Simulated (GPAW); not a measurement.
Runs of GPAW 26.7.0 on Fe. It takes space group Im-3m (No. 229, cubic). Conventional cell: a = 2.886 Å, b = 2.886 Å, c = 2.886 Å, α = 90.00°, β = 90.00°, γ = 90.00°. Fe (site symmetry m-3m) is surrounded by 8 Fe at 2.50 Å. 

```csv
task,level,potentials or basis,cell,optimizer,fmax,max steps,convergence,eigensolver,gap on the mesh (eV),pressure (GPa),moment (μB),relaxed volume (Å³/atom)
relaxation of cell and atoms,revPBE+D3(BJ),"the program's PAW data sets (release 1.2.1) made for this functional, pw",relaxed,BFGS,0.05 eV/Å,40,density=1e-05 forces=0.0001,-,none,-0.2,2.11,11.13
relaxation of cell and atoms,BLYP+D3(BJ),"PAW data sets generated in the run's folder for this functional, pw",relaxed to -2 GPa,LBFGS,0.01 eV/Å,100,density=1e-05 forces=0.0001,davidson,none,-2.1,2.08,-
relaxation of cell and atoms,revPBE+D4,"the program's PAW data sets (release 1.2.1) made for this functional, pw",relaxed to 1 GPa,FIRE,0.01 eV/Å,60,density=1e-05 forces=0.0001,-,none,1.1,2.11,-
relaxation of cell and atoms,BLYP,"PAW data sets generated in the run's folder for this functional, pw",relaxed,LBFGS,0.02 eV/Å,40,density=1e-05 forces=0.0001,davidson,none,0.1,2.14,(c)
relaxation of cell and atoms,RPBE+D4,"the program's PAW data sets (release 1.2.1) made for this functional, pw",relaxed,BFGS,0.05 eV/Å,60,density=1e-05 forces=0.0001,-,none,-0.2,2.13,11.27
relaxation of cell and atoms,PBEsol+D4,"PAW data sets generated in the run's folder for this functional, pw",relaxed,FIRE,0.05 eV/Å,60,density=1e-05 forces=0.0001,-,none,0.6,(a),-
relaxation of cell and atoms,PBEsol+D3(BJ),"PAW data sets generated in the run's folder for this functional, pw",relaxed to 5 GPa,BFGS,0.05 eV/Å,40,density=1e-05 forces=0.0001,-,none,4.5,2.01,-
relaxation of cell and atoms,BLYP+D4,"PAW data sets generated in the run's folder for this functional, pw",relaxed,FIRE,0.02 eV/Å,40,density=1e-05 forces=0.0001,davidson,none,0.2,2.08,11.22
band structure,r2SCAN,"GPAW PAW data sets (gpaw-data 1.2.1), pw",as given,-,-,-,-,-,-,-2.6,(b),-
relaxation of cell and atoms,RPBE+D3(BJ),"the program's PAW data sets (release 1.2.1) made for this functional, pw",relaxed to 5 GPa,LBFGS,0.01 eV/Å,60,density=1e-05 forces=0.0001,-,none,5.0,2.01,-
```

Alike in all rows: spin collinear, ferromagnetic start; k mesh 13 × 13 × 13; cutoff (eV) 600; smearing fermi-dirac 0.05 eV.

Fill in the values left out.

(a) 2.05; (b) 2.65; (c) 11.78.

Caveats: each step starts from the last one's moments, so a moment once lost doesn't come back (some runs); the real-space grid changes only in steps as the cell moves (some runs); pairwise dispersion overbinds metals, which lowers pressure and volume (some runs); the volume moved by -10 % from the deposited cell, more than functionals usually miss (some runs); the PAW data sets were made with another functional, which shifts forces and pressure a little (some runs).

A gap of «none» marks a metal or a gap under the smearing width.

Runs at the PBE level aren't shown here.

Time and hardware: 10 timed runs behind this needed 54 s to 5.1 min of wall time each (median 85 s), on one thread of Arm Neoverse V1. Among them: BLYP cell relaxation, 54 s; PBEsol+D3(BJ) cell relaxation, 73 s; RPBE+D4 cell relaxation, 83 s; RPBE+D3(BJ) cell relaxation, 87 s; PBEsol+D4 cell relaxation, 92 s; revPBE+D4 cell relaxation, 5.1 min. Each time covers all that its run computed. The hosts were shared with other jobs, which can slow a run.
